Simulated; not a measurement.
**Field gradients of TaNO from run to run**

Cell of run 1: a structure deposited in the COD, atoms as given.

```xyz
12
Lattice="6.4931 -1.9454 0.0000 6.4931 1.9454 0.0000 -2.0126 0.0000 6.4172" Properties=species:S:1:pos:R:3 pbc="T T T"
Ta    7.4077    0.0000    1.3239
Ta    3.5659    0.0000    5.0933
Ta    3.6479    0.0000    1.2462
Ta    7.3257    0.0000    5.1710
N     9.5545    0.0000    0.9465
N     1.4191    0.0000    5.4707
N     5.5131    0.0000    0.8804
N     5.4605    0.0000    5.5368
O     1.3248    0.0000    1.3534
O     9.6488    0.0000    5.0638
O     3.6644    0.0000    3.1643
O     7.3091    0.0000    3.2529
```

Atom numbers follow the list; atoms alike are taken as one site, whose name carries the number of the first.

Relaxed positions (PBE, cell held):

```
CELL_PARAMETERS angstrom
6.49310 -1.94545 0.00000
6.49310 1.94545 0.00000
-2.01263 0.00000 6.41719
ATOMIC_POSITIONS crystal
Ta 0.60279 0.60279 0.20760
Ta 0.39721 0.39721 0.79240
Ta 0.31029 0.31029 0.19477
Ta 0.68971 0.68971 0.80523
N 0.75950 0.75950 0.14821
N 0.24050 0.24050 0.85179
N 0.44546 0.44546 0.13675
N 0.55454 0.55454 0.86325
O 0.13381 0.13381 0.21102
O 0.86619 0.86619 0.78898
O 0.35974 0.35974 0.49327
O 0.64026 0.64026 0.50673
```

All runs are DFT with the program (plane waves and PAW, scalar-relativistic unless spin–orbit coupling is named, Γ-centred meshes, Fermi–Dirac smearing where given) in this cell.

Run 1: PBE, gradients read without the response of the cores, atoms as given; 420 eV, 7×7×4 k-points, smearing 0.02 eV.
Run 2: PBE, gradients read without the response of the cores, atoms relaxed; 420 eV, 7×7×4 k-points, smearing 0.02 eV.
Run 3: r2SCAN, gradients read without the response of the cores, at the relaxed atoms; 500 eV, 7×7×4 k-points, smearing 0.02 eV.

Problem. What does each run give, and what moves the gradients most?

Solution. 

| run | Ta1 V_zz (η) | Ta3 V_zz (η) | N7 V_zz (η) | O9 V_zz (η) | O11 V_zz (η) |
| --- | --- | --- | --- | --- | --- |
| 1 | -6.87 (0.31) | 12.29 (0.65) | -2.02 (0.75) | -2.86 (0.93) | 1.43 (0.38) |
| 2 | -4.50 (0.71) | 13.41 (0.26) | -1.88 (0.82) | -2.85 (0.86) | 1.35 (0.54) |
| 3 | -3.88 (0.97) | 14.28 (0.25) | -1.81 (0.91) | -3.01 (0.90) | 1.49 (0.57) |

V_zz in 10²¹ V/m²; 5 of the 6 sets of like atoms are followed. Against run 1, the gradient tensors on these sites move by at most 2.94 in run 2 (Ta1), 3.53 in run 3 (Ta1). Taken one at a time, the positions of the atoms (as given or relaxed) move the tensors on these sites by up to 2.94 (largest principal value of the change, on Ta1), the functional (r2SCAN with its higher cutoff) by 1.06 (Ta3).

Without spin–orbit coupling the gradients at and beside Ta can be off by some per cent, at some sites by more. In run 1 the atoms aren't at the calculated equilibrium (largest force 0.52 eV/Å).

Time and hardware: 3 timed runs behind this (inputs of 12 atoms) needed 35 to 79 s of wall time each, on one thread of Intel Xeon Platinum 8488C (Sapphire Rapids). Launch command: `dft run input.yaml --threads 1 --pin off --max-ram 3072MiB --backend cpu --events-out ev --progress --plain --runs-dir out`. The hosts were shared, and the program was a development build.
